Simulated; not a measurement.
# Mg: the effect of target pressure

Mg:

```
Mg
1.0
     3.17683    0.00000    0.00000
    -1.58841    2.75121    0.00000
     0.00000    0.00000   10.31886
Mg
4
Direct
  0.66667 0.33333 0.75000
  0.00000 0.00000 0.50000
  0.33333 0.66667 0.25000
  0.00000 0.00000 0.00000
```

Alike in all runs:

```yaml
Program: an electronic-structure code
Task: relaxation of cell and atoms
Functional: PBEsol
Potentials_or_basis: built-in PAW
Cutoff: "420 eV (not typed: the program's choice for these potentials)"
k_mesh: 10 × 10 × 3
Occupations: fermi-dirac, width 0.05 eV
Spin: no spin polarisation
```

Each run relaxes the cell or the atoms first.

Q: One run gave: relaxed volume 15.38 Å³/atom. Which target pressure did it use?
A. 5 GPa
B. 2 GPa
C. 0 GPa
D. 10 GPa
E. 30 GPa

A: E.

| target pressure | relaxed volume (Å³/atom) |
| --- | --- |
| 0 GPa | 22.66 |
| 2 GPa | 21.56 |
| 5 GPa | 20.30 |
| 10 GPa | 18.75 |
| 20 GPa | 16.73 |
| 30 GPa | 15.38 |

Caveats: the plane-wave basis is chosen anew once the cell has moved, so the energies of steps on either side of that aren't comparable; the PAW data sets come from PBE, with cores solved anew for the run's functional, which leaves a small shift of forces and pressure; the volume moved by over 15 % (some runs).

Run times: 6 timed runs behind this (PBEsol cell relaxation; inputs of 4 atoms) took 1.8 to 2.9 s of wall time each (median 2.2 s), on 2 threads of AMD EPYC 9R45 (Zen 5). Launch command: `dft run input.yaml --threads 2 --pin off --max-ram 5632MiB --backend cpu --events-out ev --progress --plain --runs-dir out`. The hosts were shared, and the program was a development build.
